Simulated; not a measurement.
**GaN: the effect of functional**

GaN:

```
Ga N
1.0
     3.24237    0.00000    0.00000
    -1.62118    2.80797    0.00000
     0.00000    0.00000    5.26732
Ga N
2 2
Cartesian
  1.6212 0.9360 2.6337
  0.0000 1.8720 0.0000
  1.6212 0.9360 4.6089
  0.0000 1.8720 1.9752
```

The cell isn't the ideal one: volume scaled by 1.06.

Alike in all runs:

| Property | Result |
| --- | --- |
| Program | unnamed code |
| Task | single point |
| Potentials or basis | all-electron LAPW, scalar-relativistic |
| Cutoff | 379 eV (chosen from the basis error) |
| Basis error allowed | 0.002 eV/atom |
| k mesh | 10 × 10 × 5 |
| Occupations | fermi-dirac, width 0.05 eV |
| Spin | no spin polarisation |

```tsv
functional	gap on the mesh (eV)	pressure (GPa)	largest force (eV/Å)
LDA	1.58	-13.6	0.11
PBEsol	?	?	?
r2SCAN	1.99	-9.2	0.12
```

Question: What does the run with functional PBEsol give?

Answer: gap on the mesh 1.54 eV; pressure -8.9 GPa; largest force 0.12 eV/Å.

Wall time of the runs with 4 atoms in the input: LDA single point, 22 s; PBEsol single point, 24 s; r2SCAN single point, 25 s. They ran on 2 threads of Arm Neoverse V2. Each time covers all that its run computed. The hosts were shared, and the program was a development build.
